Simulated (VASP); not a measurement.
Write the native input for VASP 6.6.1 that does the following.

```
Task                   : single point
Functional             : PBE
Potentials or basis    : VASP PAW PBE potentials, release 64 (Br_GW, H_GW)
Cutoff                 : 450 eV
k mesh                 : 6 × 4 × 4
Occupations            : gaussian, width 0.02 eV
Spin                   : no spin polarisation
Further INCAR settings : ALGO = Normal; EDIFF = 1e-06
```

The structure of HBr lies in POSCAR:

```
HBr
1.0
    3.3537760000      0.0000000000      0.0000000000
    1.6768880000      4.0388150000      0.0000000000
    1.6768880000      0.0000000000      4.2544000000
Br H
1 1
Direct
    0.5097660000      0.9972760000      0.9887460000
    0.0152700000      0.0012570000      0.9965290000
```

The cell comes from a database or a generator and needn't be the stable form of this composition.

The input as run:

INCAR

```
SYSTEM = HBr
PREC = Accurate ; ENCUT = 450
EDIFF = 1E-6 ; ISMEAR = 0
SIGMA = 0.02 ; LREAL = .False.
LASPH = .True. ; NELM = 60
ALGO = Normal ; ISIF = 2
LWAVE = .False. ; LCHARG = .True.
GGA = PE ; LELF = .True.
LVHAR = .True.
```

KPOINTS

```
regular mesh
0
Gamma
  6 4 4
  0 0 0
```

Potentials or basis: VASP PAW PBE potentials, release 64 (Br_GW, H_GW).

The run is started by

```console
$ cat potpaw_PBE.64/Br_GW/POTCAR potpaw_PBE.64/H_GW/POTCAR > POTCAR
$ mpirun -np 1 vasp_std > vasp.out
```

It gave:

- Pressure: 0.2 GPa
- Largest force: 0.850 eV/Å
- Band gap on the k mesh: 1.55 eV, indirect (least direct gap 1.87 eV)

Wall time 23 s on 1 thread of AMD EPYC 7R13 Processor (Zen 3) (shared host), peak memory 0.13 GiB.
